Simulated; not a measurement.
TiRu:

```
CELL_PARAMETERS angstrom
3.06700 0.00000 0.00000
0.00000 3.06700 0.00000
0.00000 0.00000 3.06700
ATOMIC_POSITIONS crystal
Ru 0.00000 0.00000 0.00000
Ti 0.50000 0.50000 0.50000
```

Base run:

| Property | Result |
| --- | --- |
| Program | unnamed code |
| Functional | HF |
| Potentials or basis | built-in PAW |
| Cutoff | 420 eV (not typed: the program's choice for these potentials) |
| k mesh | 5 × 5 × 5 |
| Occupations | fermi-dirac, width 0.05 eV |
| Spin | no spin polarisation |

Its results: band gap on the k mesh 6.20 eV, indirect (least direct gap 8.26 eV); pressure 10.7 GPa.

**Question.** After a change of settings the same cell gave: band gap on the k mesh none (metal or under the smearing width); pressure -7.9 GPa. Which change was it?
A. functional from HF to HSEsol
B. functional from HF to r2SCAN50; cutoff from 420 eV (not typed: the program's choice for these potentials) to 500 eV (not typed: the program's choice for these potentials)
C. functional from HF to r2SCAN0; cutoff from 420 eV (not typed: the program's choice for these potentials) to 500 eV (not typed: the program's choice for these potentials)
D. functional from HF to r2SCANh; cutoff from 420 eV (not typed: the program's choice for these potentials) to 500 eV (not typed: the program's choice for these potentials)

**Answer.** A.

Caveats: some runs use coarse meshes; the PAW data sets come from PBE, with cores solved anew for the run's functional, which leaves a small shift of forces and pressure; the thresholds are loose for stress; odd divisions of the mesh miss points on the zone boundary, where band edges often lie, so the gap on the mesh can be too wide (some runs).

Cost: 10 timed runs behind this (inputs of 2 atoms) took 12 to 48 s of wall time each (median 20 s), on 2 threads of AMD EPYC (Zen 3) or AMD EPYC 7R13 (Zen 3), plus one NVIDIA H100 GPU for 8 of the runs. For example: r2SCAN0 single point, 12 s on one NVIDIA H100 GPU, with 2 threads; r2SCAN50 single point, 22 s on one NVIDIA H100 GPU, with 2 threads. Each time covers all that its run computed. The hosts were shared, so the times are rough. The program was a development build.
